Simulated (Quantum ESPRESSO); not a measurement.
Crystal: CrB2.

```
Cr B
1.0
     2.97000    0.00000    0.00000
    -1.48500    2.57210    0.00000
     0.00000    0.00000    3.07000
Cr B
1 2
Direct
  0.00000 0.00000 0.00000
  0.66667 0.33333 0.50000
  0.33333 0.66667 0.50000
```

Base run:

| Quantity | Value |
| --- | --- |
| Program | Quantum ESPRESSO 7.5 |
| Functional | AM05 |
| Potentials or basis | PseudoDojo 0.4.1 SR PBE standard |
| Cutoff | 1279 eV |
| Density cutoff | 5116 eV |
| k mesh | 10 × 10 × 9 |
| Occupations | fermi-dirac, width 0.05 eV |
| Spin | collinear spin, ferromagnetic start |
| Starting moments | [3.0, 0.0, 0.0] μB |

Its results: band gap on the k mesh none (metal or under the smearing width); pressure -12.3 GPa; net moment 1.19 μB per cell; site moments Cr +1.12; B -0.01 μB.

Problem. The run is repeated on the same cell with these changes: functional from AM05 to rev-vdW-DF2. What comes out?

Solution. Band gap on the k mesh none (metal or under the smearing width); pressure -5.1 GPa; net moment 1.35 μB per cell; site moments Cr +1.29; B -0.02 μB.

Caveats: the potentials were made for another functional, which shifts forces and pressure; a cell with one magnetic atom can't hold antiferromagnetic order, which such compounds often take.

Wall-clock times with 3 atoms in the input: AM05 band structure, 96 s; rev-vdW-DF2 band structure, 4.4 min. They ran on one thread of AMD EPYC 7B13 (Zen 3). This isn't a like-for-like benchmark. The hosts were shared with other jobs.
